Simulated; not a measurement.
# NbW (Cmmm): reference runs

Reference runs on NbW: the cell as given and a disturbed copy.

Program: an electronic-structure code. These are calculated values, not measurements. Logs are shortened: lines on timing, memory, paths and dates and some standing lists are left out, and cuts for length are marked.

## 1. Starting point

Symmetry: Cmmm, No. 65, orthorhombic system. The conventional cell has a = 3.235 Å, b = 4.547 Å, c = 4.598 Å, α = 90.00°, β = 90.00°, γ = 90.00°. W (site symmetry mmm) has 4 W at 2.79 Å and 4 Nb at 2.81 Å as nearest neighbours. Nb (site symmetry mmm) has 4 Nb at 2.79 Å and 4 W at 2.81 Å as nearest neighbours.

The cell comes from a database or a generator and needn't be the stable form of this composition.

## 2. Single point, PBE

File input.yaml:

```yaml
crystal:
  lattice:
    - [1.61742925, -2.2736268592, 0.0]
    - [1.61742925, 2.2736268592, 0.0]
    - [0.0, 0.0, 4.5984946638]
  atoms:
    - { symbol: W, position: [0.5, 0.5, 0.5] }
    - { symbol: Nb, position: [0.0, 0.0, 0.0] }
kpoints:
  mp_grid: { grid: [10, 10, 6] }
scf:
  occupations: { method: fermi_dirac, width: 0.05 }
hamiltonian:
  xc: pbe
  pseudopotentials: { kind: all_electron, lapw: { basis_error: 0.001 } }
output:
  forces: true
  stress: true
  eigenvalues: true
  populations: true
```

Potentials or basis: all-electron LAPW, scalar-relativistic.

Started as:

```sh
> dft run input.yaml --threads 1 --pin off --max-ram 3072MiB --backend cpu --events-out ev --progress --plain --runs-dir out
```

Output:

```text
Warning: RAYON_NUM_THREADS=1 ignored (pool sized by the plan → 1); use --threads N
W: projections on atomic orbitals take those of the free atom 1s2 2s2 2p6 3s2 3p6 3d10 4s2 4p6 4d10 4f14 5s2 5p6 5d4 6s2, of charge +0.00 (hamiltonian.pseudopotentials.projection_atoms)
Nb: projections on atomic orbitals take those of the free atom 1s2 2s2 2p6 3s2 3p6 3d10 4s2 4p6 4d4 5s1, of charge +0.00 (hamiltonian.pseudopotentials.projection_atoms)
LAPW: plane waves up to 8.462 Å⁻¹, error target 1.0e-3 eV per atom; small_component_spin mean_spin; Nb in spheres of 1.395 Å, 29 of its electrons in bands, Dirac shells []; W in spheres of 1.395 Å, 38 of its electrons in bands, Dirac shells [] (how accurate: hamiltonian.pseudopotentials.lapw.basis_error, Limitations)
Engine: dft, x86_64-unknown-linux-gnu
Pseudopotentials: kind: all_electron
Pseudopotential: W, LAPW, valence charge 38, lapw/all_electron/scalar/gaussian/W, Koelling and Harmon's equation, gaussian nucleus
Pseudopotential: Nb, LAPW, valence charge 29, lapw/all_electron/scalar/gaussian/Nb, Koelling and Harmon's equation, gaussian nucleus
Functional definition: PBE
  parameter kappa = 0.804
  parameter beta = 0.06672455060314922
  exchange = pbe_x(kappa = kappa, mu = beta*pi^2/3)
  correlation = pbe_c(beta = beta)
Crystal: 2 atoms, lattice volume = 33.821 Å³
Basis set: ecut = 272.7835718293977 eV, 355 PW (Γ), exchange–correlation at level 2
Bands: 41, of which v1, the nominal top of the filled ones, is band 34 counted from 1 (33 counted from 0)
Symmetry: 8 space group operations
Space group: Cmmm (ITA 65), of the structure as read, at distance tolerance 3.2e-5 Å
k-points: 124 of 600
Non-local potential: W, projectors of the file, none
Non-local potential: Nb, projectors of the file, none
Initial density: superposition of atomic densities (chi_scale 0.1, normalization cell, long waves kept (reshape's long-wave potential 0.00 eV rms))
Initial wavefunctions: plane waves of lowest kinetic energy (no species holds an atomic orbital)
Functional: x = pbe(κ = 0.804, μ = 0.2195149727645171), c = pbe(β = 0.06672455060314922)
iter 1 solved again at ethr=2.62e-3 eV; its pass at ethr=1.00e-1 eV (dr2=1.76e0 eV) is discarded
SCF iter   1: F=—  HF=-543148.864930 eV  |F-HF|=—  |Δ(HF+E_count)|=         —  Δρ=5.15e-2  dr2=1.76e0  ethr=2.62e-3  ⟨swp⟩=2.0  Hψ=31191  notcnv=0
preconditioner: auto → Kerker (q_TF=auto, 3.058 Å⁻¹)  [metal: Δε(μ)=0.009 eV  Ē_g=26.792 eV  σ=0.050 eV  W_gap=0.04  n_scr=18 (ndim 8)  ℏωp=38.8 eV  f_vac=0.000  D(μ)=2.48/eV (n_scr^D=30)]
SCF iter   2: F=—  HF=-543148.102052 eV  |F-HF|=—  |Δ(HF+E_count)|=   7.63e-1  Δρ=2.14e-2  dr2=1.89e-1  ethr=2.62e-3  ⟨swp⟩=2.0  Hψ=15617  notcnv=0
SCF iter   3: F=—  HF=-543148.050188 eV  |F-HF|=—  |Δ(HF+E_count)|=   5.19e-2  Δρ=1.58e-2  dr2=1.21e-1  ethr=2.83e-4  ⟨swp⟩=2.0  Hψ=15938  notcnv=0
SCF iter   4: F=—  HF=-543148.038854 eV  |F-HF|=—  |Δ(HF+E_count)|=         —  Δρ=9.32e-3  dr2=2.94e-2  ethr=1.81e-4  ⟨swp⟩=2.0  Hψ=13820  notcnv=0
the basis was enlarged: its passes take 508.0 KiB over the memory plan, 1 of 1 planned eigensolver slots
SCF iter   5: F=—  HF=-543148.033966 eV  |F-HF|=—  |Δ(HF+E_count)|=   4.89e-3  Δρ=4.76e-3  dr2=1.10e-2  ethr=4.39e-5  ⟨swp⟩=2.0  Hψ=15071  notcnv=0
SCF iter   6: F=—  HF=-543148.033287 eV  |F-HF|=—  |Δ(HF+E_count)|=   6.79e-4  Δρ=1.73e-3  dr2=1.41e-3  ethr=1.64e-5  ⟨swp⟩=2.0  Hψ=14910  notcnv=0
SCF iter   7: F=—  HF=-543148.033393 eV  |F-HF|=—  |Δ(HF+E_count)|=   1.06e-4  Δρ=5.83e-4  dr2=2.08e-4  ethr=2.11e-6  ⟨swp⟩=2.0  Hψ=15091  notcnv=0
iter 8 solved again at ethr=1.30e-8 eV; its pass at ethr=3.10e-7 eV (dr2=8.68e-6 eV) is discarded
SCF iter   8: F=—  HF=-543148.033366 eV  |F-HF|=—  |Δ(HF+E_count)|=   2.68e-5  Δρ=1.91e-4  dr2=8.67e-6  ethr=1.30e-8  ⟨swp⟩=2.0  Hψ=25470  notcnv=0
SCF iter   9: F=—  HF=-543148.033368 eV  |F-HF|=—  |Δ(HF+E_count)|=   2.15e-6  Δρ=3.65e-5  dr2=1.25e-6  ethr=1.29e-8  ⟨swp⟩=2.0  Hψ=15091  notcnv=0
SCF iter  10: F=-543148.033368 eV  HF=-543148.033368 eV  |F-HF|=2.32e-8  |Δ(HF+E_count)|=   1.47e-7  Δρ=9.29e-6  dr2=3.25e-8  ethr=1.87e-9  ⟨swp⟩=2.0  Hψ=15091  notcnv=0
SCF 1 converged in 10 iterations: F = -543148.033368 eV  dr2 = 3.25e-8
SCF converged after 10 iterations
Free energy (F): -543148.033368 eV
Harris-Foulkes:  -543148.033368 eV  (|F-HF|=2.32e-8)
Internal energy: -543148.020345 eV  (E = F + TS)
E sigma→0 (E₀):  -543148.026857 eV
Entropy (-TS):   -0.013023 eV (-6.512 meV/atom)
Fermi energy:    23.929754 eV
--- Per-component energies (eV) ---
  E_band       = -5766.478155
  E_kinetic    = 599424.532978
  E_xc         = -12073.574574
  E_electrostatic = -1130498.978748  (all electrons and nuclei)
  E_smearing   = -0.013023  (= −TS)
  E_closure    = 0.000000  (closes the sum)
  E_atoms      = -543126.336746  (free atoms, spherical and without spin; not in F)
  Σ components = -543148.033368   (vs F -543148.033368, Δ=0.00e0)
  Basis errors (estimates in eV, not in F): energy 1.8e-4 per atom: plane waves 1.4e-4 (7.2e-5 summed), levels above the bands 2.2e-82, relativity 7.0e-8, radial functions 3.7e-5, core shells 1.4e-6; eigenvalues (radial functions only) 1.7e-6; not estimated: angular momenta, meshes, grids; target (lapw.basis_error) 1.0e-3; muffin-tin radii Nb 1.395 Å, W 1.395 Å
--- Forces (eV/Å), atoms counted from 1 ---
  atom   1  W      0.00000000     0.00000000     0.00000000
  atom   2  Nb     0.00000000     0.00000000     0.00000000
  max |Σ_I F_I| component: 1.58e-30 eV/Å
--- Stress (GPa, compression-positive) ---
        0.257594       0.000000       0.000000
        0.000000       0.786058       0.000000
        0.000000       0.000000       0.611159
  P = ⅓ Tr σ = 0.5516 GPa (5.516 kbar)
--- Band table (eV; the first three rows and the last of 124) ---
  k-point 0: bands = ["-318.3837", "-318.3834", "-318.3813", "-208.5406", "-208.5329", "-208.5044", "-208.5020", "-208.5010", "-167.9776", "-167.9738", "-167.9565", "-167.9564", "-167.9558", "-49.4325", "-30.2411", "-13.7647", "-13.3774", "-13.1726", "-6.3200", "-5.7803", "-5.5415", "-3.6959", "-3.6911", "-3.6892", "-3.6820", "-3.6803", "-3.6754", "-3.6312", "16.3672", "19.5227", "21.6092", "23.8590", "23.8864", "23.9472", "25.7360", "26.7946", "26.9369", "27.4063", "28.0687", "30.4836", "35.8103"]
  k-point 1: bands = ["-318.3837", "-318.3834", "-318.3813", "-208.5406", "-208.5329", "-208.5044", "-208.5020", "-208.5010", "-167.9776", "-167.9738", "-167.9565", "-167.9564", "-167.9558", "-49.4325", "-30.2417", "-13.7540", "-13.3767", "-13.1726", "-6.3441", "-5.7823", "-5.5414", "-3.6959", "-3.6914", "-3.6896", "-3.6820", "-3.6805", "-3.6754", "-3.6317", "16.6445", "19.6065", "21.7128", "23.6897", "23.8227", "24.2365", "24.9599", "26.6496", "26.9316", "27.3385", "27.9591", "29.7320", "36.3262"]
  k-point 2: bands = ["-318.3837", "-318.3834", "-318.3813", "-208.5406", "-208.5329", "-208.5044", "-208.5020", "-208.5010", "-167.9776", "-167.9738", "-167.9565", "-167.9564", "-167.9558", "-49.4325", "-30.2430", "-13.7324", "-13.3753", "-13.1726", "-6.3921", "-5.7863", "-5.5412", "-3.6961", "-3.6920", "-3.6904", "-3.6820", "-3.6807", "-3.6754", "-3.6326", "17.3365", "19.7231", "21.9887", "23.2869", "23.4816", "23.8274", "25.0734", "26.3249", "26.9291", "27.1086", "27.7458", "28.1414", "37.4835"]
  k-point 123: bands = ["-318.3837", "-318.3834", "-318.3813", "-208.5406", "-208.5329", "-208.5044", "-208.5020", "-208.5010", "-167.9776", "-167.9738", "-167.9565", "-167.9564", "-167.9558", "-49.3390", "-29.9644", "-14.0955", "-13.7629", "-13.5608", "-6.9484", "-6.3702", "-6.1257", "-3.7018", "-3.6998", "-3.6982", "-3.6681", "-3.6665", "-3.6619", "-3.6617", "20.1983", "20.7975", "21.4793", "21.7065", "24.0797", "24.6412", "24.7590", "25.7512", "29.8738", "30.4640", "31.4224", "32.5606", "34.1380"]
--- Löwdin populations: 2 sites ---
  site symbol       q [e]
     0      W     73.7796
     1     Nb     41.0743
  spilling = 0.001271 (of n_electrons = 115.000000)
```

populations.tsv:

```text
# site	symbol	l	j	q
# orbitals = lowdin
# n_electrons = 115.000000
# spilling = 0.001271
# projection_atom_W: 1s2 2s2 2p6 3s2 3p6 3d10 4s2 4p6 4d10 4f14 5s2 5p6 5d4 6s2
# projection_atom_Nb: 1s2 2s2 2p6 3s2 3p6 3d10 4s2 4p6 4d4 5s1
0	W	0_1S	-	1.999999
0	W	0_2S	-	1.999977
0	W	0_3S	-	1.999707
0	W	0_4S	-	1.997040
0	W	0_5S	-	1.955719
0	W	0_6S	-	0.850500
0	W	1_2P	-	6.000000
0	W	1_3P	-	5.999998
0	W	1_4P	-	5.999900
0	W	1_5P	-	5.986585
0	W	2_3D	-	10.000000
0	W	2_4D	-	9.999955
0	W	2_5D	-	4.990681
0	W	3_4F	-	13.999516
1	Nb	0_1S	-	1.999996
1	Nb	0_2S	-	1.999804
1	Nb	0_3S	-	1.996547
1	Nb	0_4S	-	1.937507
1	Nb	0_5S	-	0.758556
1	Nb	1_2P	-	5.999999
1	Nb	1_3P	-	5.999882
1	Nb	1_4P	-	5.977832
1	Nb	2_3D	-	9.999965
1	Nb	2_4D	-	4.404176
```

Run time: 43 s. Hardware: 1 thread of Intel Xeon Platinum 8488C (Sapphire Rapids), shared host; peak memory 0.66 GiB.

Results:

* Free energy: -543148.0334 eV
* Pressure: 0.6 GPa
* Band gap on the k mesh: none (metal or under the smearing width)

Stress tensor (GPa, compression positive):
```
0.26 0.00 0.00
0.00 0.79 0.00
0.00 0.00 0.61
```

Spin-orbit coupling is left out, which matters for the levels of W.

## 3. Single point, PBE (atoms moved at random, drawn with an rms of 0.05 Å)

Changes to input.yaml since step 2:

```diff
@@ -6,4 +6,4 @@
   atoms:
-    - { symbol: W, position: [0.5, 0.5, 0.5] }
-    - { symbol: Nb, position: [0.0, 0.0, 0.0] }
+    - { symbol: W, position: [0.491602, 0.505106, 0.503618] }
+    - { symbol: Nb, position: [-0.002543, 0.014511, 0.003108] }
 kpoints:
```

Potentials or basis: all-electron LAPW, scalar-relativistic.

Started as:

```sh
> dft run input.yaml --threads 1 --pin off --max-ram 3072MiB --backend cpu --events-out ev --progress --plain --runs-dir out
```

Run time: 2.8 min. Hardware: 1 thread of Intel Xeon Platinum 8488C (Sapphire Rapids), shared host; peak memory 1 GiB.

It converged, with:

| Item | Value |
| --- | --- |
| Free energy | -543148.0309 eV |
| Pressure | 0.6 GPa |
| Largest force | 0.192 eV/Å |
| Band gap on the k mesh | none (metal or under the smearing width) |

Forces in eV/Å, atoms in the order of the input:
```
W    0.183  0.050 -0.026
Nb  -0.183 -0.050  0.026
```

Stress tensor (GPa, compression positive):
```
 0.27 -0.01  0.00
-0.01  0.78  0.00
 0.00  0.00  0.67
```

Levels at points of the mesh, in eV from the Fermi level:
```tsv
k point	band 31	band 32	band 33	band 34	band 35	band 36	band 37	band 38
(0.00, 0.00, 0.00)	-2.32	-0.07	-0.05	0.02	1.81	2.86	3.01	3.48
(0.00, 0.00, -0.50)	-1.71	-0.93	-0.88	-0.42	2.18	2.31	2.86	2.98
(0.00, -0.50, 0.00)	-2.14	-1.79	-0.96	-0.85	2.45	3.15	3.52	4.37
(0.00, -0.50, -0.50)	-2.41	-2.02	1.48	2.28	3.02	3.03	3.85	4.16
(-0.50, 0.00, 0.00)	-2.12	-1.81	-0.96	-0.84	2.45	3.16	3.52	4.37
(-0.50, 0.00, -0.50)	-2.41	-2.02	1.48	2.28	3.02	3.03	3.85	4.16
(-0.50, -0.50, 0.00)	-4.30	-2.21	1.91	3.03	3.86	5.63	5.75	5.75
(-0.50, -0.50, -0.50)	-2.45	-2.22	0.15	0.65	0.90	1.83	5.94	6.53
```
